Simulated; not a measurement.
Clean, relaxed (100) surface of AlN, space group P6_3mc (No. 186) (top face towards +c; atoms held fixed, by place in the list: 1, 2, 3, 4, 5, 6, 7, 8, 9, 10, 11, 12):

```yaml
crystal:
  lattice:
    - [6.21883, 0.00000, 0.00000]
    - [0.00000, 4.97878, 0.00000]
    - [0.00000, 0.00000, 23.28328]
  atoms:
    - { symbol: Al, position: [0.50000, 0.99844, 0.36507] }
    - { symbol: Al, position: [0.00000, 0.99844, 0.36507] }
    - { symbol: N, position: [0.50000, 0.61656, 0.36507] }
    - { symbol: N, position: [0.00000, 0.61656, 0.36507] }
    - { symbol: Al, position: [0.75000, 0.49844, 0.40362] }
    - { symbol: Al, position: [0.25000, 0.49844, 0.40362] }
    - { symbol: N, position: [0.75000, 0.11656, 0.40362] }
    - { symbol: N, position: [0.25000, 0.11656, 0.40362] }
    - { symbol: Al, position: [0.75000, 0.99844, 0.48072] }
    - { symbol: Al, position: [0.25000, 0.99844, 0.48072] }
    - { symbol: N, position: [0.75000, 0.61656, 0.48072] }
    - { symbol: N, position: [0.25000, 0.61656, 0.48072] }
    - { symbol: Al, position: [0.00000, 0.49655, 0.51722] }
    - { symbol: Al, position: [0.50000, 0.49655, 0.51722] }
    - { symbol: N, position: [0.00000, 0.11619, 0.51817] }
    - { symbol: N, position: [0.50000, 0.11619, 0.51817] }
    - { symbol: Al, position: [0.00000, 0.00438, 0.59927] }
    - { symbol: Al, position: [0.50000, 0.00438, 0.59927] }
    - { symbol: N, position: [0.00000, 0.62265, 0.59646] }
    - { symbol: N, position: [0.50000, 0.62265, 0.59646] }
    - { symbol: Al, position: [0.25000, 0.47272, 0.62374] }
    - { symbol: Al, position: [0.75000, 0.47272, 0.62374] }
    - { symbol: N, position: [0.25000, 0.11991, 0.63294] }
    - { symbol: N, position: [0.75000, 0.11991, 0.63294] }
```

All numbers below come from DFT PBE+D3(BJ), scalar-relativistic, plane waves, PAW. Plane waves to 420 eV, a k mesh through Γ of 5×6×1 on the computed 24-atom cell and Gaussian smearing (0.05 eV); no spin polarisation. The cell repeats along c with a dipole correction in the vacuum.

With the adsorbate the run is spin-polarised, so any moments that the slab's own atoms take up count into E_ads.

C (atom) is adsorbed on the top face, one adsorbate per 31.0 Å², and relaxed from 2 starting sites (fractions of a and b). The adsorption energy is E(slab + adsorbate) − E(slab) − E(free adsorbate, spin-polarised where open-shell). Heights count from the highest slab atom after relaxation. Δp counts per cell along +c. Bonded neighbours lie within 1.25 times the sum of covalent radii (1.35 for H) and, on that scale, within 12 % of the closest. With the adsorbate the cell is lengthened along c to keep the vacuum.

| start | ends at | E_ads (eV) | height (Å) | shortest contact | Δp (e·Å) |
| --- | --- | --- | --- | --- | --- |
| top (N) at (0.75, 0.12) | (0.75, 0.25), 2 bonded neighbours (Al and N), largest slab move 0.8 Å | -4.61 | 0.76 | C–N 1.38 Å | -0.061 |
| hollow (Al-N-Al) at (0.08, 0.37) | (0.25, 0.25), 2 bonded neighbours (Al and N), largest slab move 0.8 Å | -4.61 | 0.76 | C–N 1.38 Å | -0.061 |

Among the sites tried, the lowest end comes from the top (N) at (0.75, 0.12) start; the hollow (Al-N-Al) at (0.08, 0.37) start ended within 0.02 eV of it, though not always at the same place; other sites may lie lower.

Each end is the local minimum or symmetric point that its start leads to. The slab is only 6.3 Å thick, so the energies aren't converged with thickness.

Wall time of the runs, where recorded: PBE+D3(BJ) cell relaxation (4 atoms), 12 s on 2 threads; PBE+D3(BJ) single point, 2.3 min on one thread; PBE+D3(BJ) relaxation (3 runs, 24 to 25 atoms), 69 s to 7.7 min each on 4 threads. They ran on various AMD EPYC, Arm Neoverse and Intel Xeon processors (where recorded). Launch command of the longest: `dft run input.yaml --threads 4 --pin off --max-ram 10240MiB --backend cpu --events-out ev --progress --plain --runs-dir out`. Each time covers all that its run computed. Some hosts were shared, and the program was a development build.
